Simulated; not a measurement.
A plane-wave DFT run (scalar-relativistic PAW potentials unless the input names others): input and command.

```yaml
crystal:
  lattice:
    - [4.4308490675, 0.0, 0.0]
    - [0.0, 4.4308490675, 0.0]
    - [0.0, 0.0, 4.4308490675]
  atoms:
    - { symbol: Co, position: [0.1385037922, 0.1385037922, 0.1385037922] }
    - { symbol: Co, position: [0.3527267746, 0.8567923772, 0.6510910083] }
    - { symbol: Co, position: [0.6510910083, 0.3527267746, 0.8567923772] }
    - { symbol: Co, position: [0.8567923772, 0.6510910083, 0.3527267746] }
    - { symbol: Si, position: [0.8411042251, 0.8411042251, 0.8411042251] }
    - { symbol: Si, position: [0.6557643454, 0.1588458693, 0.3461448312] }
    - { symbol: Si, position: [0.3461448312, 0.6557643454, 0.1588458693] }
    - { symbol: Si, position: [0.1588458693, 0.3461448312, 0.6557643454] }
basis:
  ecutwfc: 420
kpoints:
  mp_grid: { grid: [10, 10, 10] }
hamiltonian:
  xc: pbe
  pseudopotentials: { kind: nc }
scf:
  occupations: { method: gaussian, width: 0.15 }
  max_iter: 60
output:
  forces: true
  eigenvalues: true
  stress: true
magnetization:
  spin_polarized: true
  spin_orbit: true
```

```bash
dft run input.yaml --threads 2 --pin off --max-ram 5120MiB --backend cpu --events-out ev --progress --plain --runs-dir out
```

**Question.** Will this input run?

**Answer.** The program refuses it, because of spin-orbit coupling on scalar files and without noncollinear: true (magnetization: not typed → {"spin_polarized": true, "spin_orbit": true}; hamiltonian.pseudopotentials: not typed → {"kind": "nc"}). Without those keys it is accepted.

Abridged log:
```
Error: 2 input errors — fix all and re-run
  1. inconsistent input (magnetization.spin_orbit, magnetization.noncollinear): true requires noncollinear: true — spin–orbit coupling acts on 2-spinor wavefunctions; set both flags
  2. inconsistent input (magnetization.spin_orbit, hamiltonian.pseudopotentials.kind): true requires a fully-relativistic hamiltonian.pseudopotentials.kind (nc_fr or paw_fr), or kind: all_electron without datasets and paw, which then solves Dirac's equation on LAPW. paw_fr resolves this project's PAW files (source: dft) by j as it reads them
```